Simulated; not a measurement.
NiO2:

```
Ni O
1.0
     2.43770   -1.40705    0.00000
     2.43770    1.40705    0.00000
    -1.60732    0.00000    4.52531
Ni O
1 2
Direct
  0.00000 0.00000 0.00000
  0.26200 0.26200 0.76900
  0.73800 0.73800 0.23100
```

Base run:

```yaml
Program: an electronic-structure code
Functional: PBEsol
Potentials_or_basis: all-electron LAPW, scalar-relativistic
Cutoff: 417 eV (chosen from the basis error)
Basis_error_allowed: 0.002 eV/atom
k_mesh: 11 × 11 × 6
Occupations: fermi-dirac, width 0.05 eV
Spin: collinear spin, ferromagnetic start
Starting_moments: "[1.0, 0.0, 0.0] μB"
Hubbard_terms: Ni d U = 2 eV
```

Its results: band gap on the k mesh 0.99 eV, indirect (least direct gap 1.14 eV); pressure -17.2 GPa; net moment 0.00 μB per cell; largest force 2.055 eV/Å.

Task: The run is repeated on the same cell with these changes: hubbard terms from Ni d U = 2 eV to Ni d U = 6 eV. What comes out?

Result: Band gap on the k mesh 0.25 eV, indirect (least direct gap 0.69 eV); pressure -14.2 GPa; net moment 0.00 μB per cell; site moments Ni +0.49; O -0.22 μB; largest force 1.797 eV/Å.

Caveats: the magnetic state may not be the lowest; U is the effective U less J, on atomic orbitals that reach past the spheres; an odd mesh through Γ misses points on the zone boundary, where band edges often lie; forces of over 1 eV/Å show positions far from the minimum, so gaps and moduli don't describe the material at rest; the starting moments weren't kept.

Cost: of two timed runs behind this (inputs of 3 atoms), the shorter needed 28 s of wall time and the longer 41 s, on 4 threads of AMD EPYC 9R45 (Zen 5). Launch command: `dft run input.yaml --threads 4 --pin off --max-ram 12288MiB --backend cpu --events-out ev --progress --plain --runs-dir out`. The hosts were shared with other jobs. The program was a development build.
